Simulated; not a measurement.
The system is TlBr.

```
Tl Br
1.0
     0.00000    3.34204    3.34204
     3.34204    0.00000    3.34204
     3.34204    3.34204    0.00000
Tl Br
1 1
Direct
  0.00000 0.00000 0.00000
  0.50000 0.50000 0.50000
```

The cell comes from a database or a generator and needn't be the stable form of this composition.

| Item | Value |
| --- | --- |
| Program | unnamed code |
| Task | relaxation of cell and atoms |
| Functional | RPBE |
| Potentials or basis | all-electron LAPW, scalar-relativistic |
| Basis error allowed | 0.001 eV/atom |
| k mesh | 7 × 7 × 7 |
| Occupations | fermi-dirac, width 0.05 eV |
| Spin | no spin polarisation |

At the start: volume 37.33 Å³/atom.

How do energy, volume and symmetry change on relaxing?

Over 5 steps the energy falls by 36.7 meV/atom and the volume is 43.16 Å³/atom (+15.6 %); space group Fm-3m (No. 225, to 0.05 Å).

The path:
```csv
step,energy change (eV),largest force (eV/Å),volume (Å³)
1,0.0000,0.0000,74.66
2,-0.0556,0.0000,80.16
3,-0.0724,0.0000,84.81
4,-0.0733,0.0000,86.32
5,-0.0733,0.0000,86.32
```

Final structure:
```yaml
crystal:
  lattice:
    - [0.00000, 3.50770, 3.50770]
    - [3.50770, 0.00000, 3.50770]
    - [3.50770, 3.50770, 0.00000]
  atoms:
    - { symbol: Tl, position: [0.00000, 0.00000, 0.00000] }
    - { symbol: Br, position: [0.50000, 0.50000, 0.50000] }
```

Caveat: the volume moved by over 15 %.

Run time: the RPBE cell relaxation behind this (2 atoms in its input) took 23 s (wall time) on one thread of Arm Neoverse V1, with a peak memory of 0.29 GiB. The command was `dft run input.yaml --threads 1 --pin off --max-ram 3072MiB --backend cpu --events-out ev --progress --plain --runs-dir out`. The host was shared, so the time is rough. The program was a development build.
